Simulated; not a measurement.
**Ta: changes ranked by their effect on the pressure**

```
CELL_PARAMETERS angstrom
0.00000 2.11000 2.11000
2.11000 0.00000 2.11000
2.11000 2.11000 0.00000
ATOMIC_POSITIONS crystal
Ta 0.00000 0.00000 0.00000
```

The cell is COD entry 1534932, as deposited and not checked against the literature; nothing was relaxed.

Method: DFT, PBE, all-electron LAPW, scalar-relativistic.

The runs use a Γ-centred 15×15×15 k mesh, Fermi–Dirac smearing of 0.08 eV, basis error target 0.5 meV/atom, no spin polarisation.

Spin–orbit coupling is off unless a change turns it on.

In this reference run the pressure is 0.6 GPa (positive in compression). Each change below is made alone, on the same k mesh, with fractional coordinates held unless an atom is moved; x, y and z are the Cartesian axes.

**Question.** Order the changes by the shift of the pressure, most negative first.
A. volume scaled by 1.02
B. functional pbesol
C. volume scaled by 0.98
D. functional lda
E. spin-orbit coupling on
F. functional r2scan

**Answer.** D (-11.2 GPa), B (-6.4 GPa), A (-3.6 GPa), F (-2.1 GPa), E (-0.2 GPa), C (+4.0 GPa).

Time and hardware: 7 timed runs behind this took 11 s to 1.8 min of wall time each (median 15 s), on one thread (processor not recorded). The program was a development build.
